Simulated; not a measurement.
# TaAl3 under strains and displacements

The calculation used DFT PBE, scalar-relativistic, plane waves, PAW.

Settings: cutoff 420 eV, Γ-centred mesh 16×16×16 on the computed 4-atom cell, Gaussian smearing of 0.10 eV; no spin polarisation.

Reference cell:

```
Ta Al
1.0
    -1.92060    1.92060    4.27010
     1.92060   -1.92060    4.27010
     1.92060    1.92060   -4.27010
Ta Al
1 3
Cartesian
  0.0000 0.0000 4.2701
  0.0000 0.0000 0.0000
  0.0000 1.9206 2.1351
  1.9206 0.0000 2.1351
```

Each variant moves atoms of this cell by the vectors given, if any (Å), and then applies a symmetric strain (tensor components, Cartesian axes). The reference cell isn't relaxed at this level. Energies are per atom at zero smearing, counted from the lowest variant. Pressure is positive in compression.

1. strain (xx yy zz yz xz xy, %) -4.75 -4.75 -1.75 0.00 0.00 0.00
2. strain (xx yy zz yz xz xy, %) 0.15 0.15 -1.35 0.00 0.00 0.00
3. strain (xx yy zz yz xz xy, %) 0.53 0.53 -0.97 0.00 0.00 0.00
4. strain (xx yy zz yz xz xy, %) 0.13 0.13 9.13 0.00 0.00 0.00

| result | ΔE (meV/atom) | P (GPa) |
| --- | --- | --- |
| A | 0.0 | 1.49 |
| B | 85.5 | -7.62 |
| C | 2.6 | 3.14 |
| D | 124.3 | 21.92 |

**Question.** Which variant gave which result?

**Answer.** A is 3, B is 4, C is 2, D is 1. The pressure falls as the cell grows: from the smallest volume to the largest the variants are 1, 2, 3, 4.

Spin–orbit coupling is left out, which can shift energies with elements as heavy as these.

Cost: 4 timed runs behind this (PBE single point; inputs of 4 atoms) took 17 to 21 s of wall time each, on one thread (processor not recorded). The program was a development build.
